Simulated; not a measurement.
## How the vibrations of Cu change with volume

These are results of DFT PBE, scalar-relativistic, plane waves, PAW, not measurements. Plane waves to 420 eV; Γ-centred k mesh 20×20×20; Fermi-Dirac smearing of 0.15 eV. No spin polarisation. Phonons by linear response, acoustic sum rule imposed.

The cell, relaxed at this level:
```xyz
1
Lattice="0.0000 1.8152 1.8152 1.8152 0.0000 1.8152 1.8152 1.8152 0.0000" Properties=species:S:1:pos:R:3 pbc="T T T"
Cu    0.0000    0.0000    0.0000
```

In a metal, frequencies depend on the k mesh and the smearing, soft modes most.

Cells at 0.98 and 1.02 times the equilibrium volume were relaxed in shape and atoms as far as symmetry leaves them free; γ = −d ln ν / d ln V, modes matched by rank. Linear response on a 2×2×2 q mesh; q in fractions of the reciprocal vectors.

Question: Give the frequencies (cm⁻¹) at the three volumes and the mode Grüneisen parameters.

Answer:
```csv
q,0.98 V,V,1.02 V,γ,degeneracy
0.00 0.00 -0.50,117,113,110,1.64,2
0.00 0.00 -0.50,254,242,231,2.38,1
0.00 -0.50 -0.50,175,168,162,1.97,2
0.00 -0.50 -0.50,249,238,227,2.35,1
```

Question: What pressures hold the two strained cells, and what bulk modulus follows?

Answer: 2.99 GPa at 0.98 V and -2.65 GPa at 1.02 V, so B = −dP/d ln V ≈ 141 GPa.

Cost: 6 runs of about 3.3 core-minutes in all, on AMD EPYC 7R13 Processor (Zen 3) (shared hosts).